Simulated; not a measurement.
**PbAu2**

Level of theory: DFT, PBE, scalar-relativistic, no spin polarisation; plane waves to 420 eV with PAW datasets, 6×6×6 k-mesh, Gaussian smearing of 0.05 eV. The datasets are the program's generated set soft_2.

```
CELL_PARAMETERS angstrom
0.00000 4.05537 4.05537
4.05537 0.00000 4.05537
4.05537 4.05537 0.00000
ATOMIC_POSITIONS crystal
Pb 0.50000 0.50000 0.50000
Pb 0.75000 0.75000 0.75000
Au 0.12500 0.12500 0.12500
Au 0.62500 0.12500 0.12500
Au 0.12500 0.12500 0.62500
Au 0.12500 0.62500 0.12500
```

The chain of runs began from a cell as deposited in COD, expanded in volume.

The cell is relaxed to zero pressure at this level.

```yaml
Space_group: Fd-3m (No. 227)
Volume: 22.23 Å³/atom
Band_gap: zero (semimetal)
Density_of_states_at_the_Fermi_level: about 0.007 states/(eV·atom) (so small a value isn't resolved on this mesh)
Formation_energy_from_the_elements_0_K_uncorrected: -0.08 eV/atom
Bulk_modulus_Birch–Murnaghan: 85 GPa
Pressure_derivative_B0′: 6.0
```

Estimate the Bader charges at this level of theory (PBE).

Pb 0.57; Au -0.29 e.

**What was measured.** “Superconducting density of states and bandstructure at the surface of the candidate topological superconductor Au2Pb”, 2022, arxiv:2205.07094 quotes, for a bulk crystal of PbAu2 at 300 K: lattice constant a 7.9141 ± 0.0002 Å.

**Against experiment.** Against the measured lattice constant a of PbAu2, 7.9141 Å (300 K; quoted in “Superconducting density of states and bandstructure at the surface of the candidate topological superconductor Au2Pb”, 2022, arxiv:2205.07094), the calculated 8.111 Å is off by +2.5 %. The calculation is for a static lattice, without zero-point motion or thermal expansion.

For elements this heavy, spin–orbit coupling would shift levels and gaps; it isn't included here.

Cost: 8 of the runs behind this (PBE single point; inputs of 6 atoms) needed 1.6 to 19 s of wall time each (median 1.8 s), on 4 threads of Arm Neoverse V2. Launch command: `dft run input.yaml --threads 4 --pin off --max-ram 7168MiB --backend cpu --events-out ev --progress --plain --runs-dir out`. The hosts were shared, and the program was a development build.
